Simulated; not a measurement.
LiCd: how the energy converges with the cutoff

LiCd, Fd-3m, a = 6.665 Å. The structure is a Materials Project entry; whether it is the stable form wasn't checked. The program: PBE, PAW, cutoff varied, Γ-centred 12×12×12 mesh on 4 atoms, Gaussian smearing 0.10 eV; no spin polarisation. Single points at one geometry, the cutoff alone changed; ΔE is the energy at zero smearing over the run at 600 eV (runs within 0.3 meV/atom of it are left out). The runs up to 350 eV lie under the cutoff recommended for these PAW datasets.

```
cutoff (eV)  ΔE (meV/atom)
        200        6611.49
        250         811.76
        300          64.70
        350           3.34
        420              ?
```

Problem. Assume ΔE falls exponentially with the cutoff, fit y = ln ΔE against x, the cutoff in eV, to the other rows, and predict the missing value.

Solution. y = 8.797, 6.699, 4.170, 1.206. Means x = 275.0, y = 5.2180; Σ(Δx)² = 12500, ΣΔxΔy = -632.6; the slope is their ratio. y = 19.13 − 0.05060 x, a factor of ten per 46 eV. At 420 eV this gives ΔE = 0.12 meV/atom. The run gave 1.07, a ratio of 0.11. Between neighbouring rows the decay runs from a factor of ten per 39 eV to one per 142 eV, so one exponential is only a rough guide. The fast fall gives way to a slow tail, so a fit to low cutoffs promises convergence too early.

Run times: 7 of the runs behind this (PBE single point; inputs of 4 atoms) took 1.7 to 5.2 s of wall time each (median 2.5 s), on 2 threads (processor not recorded). The program was a development build.
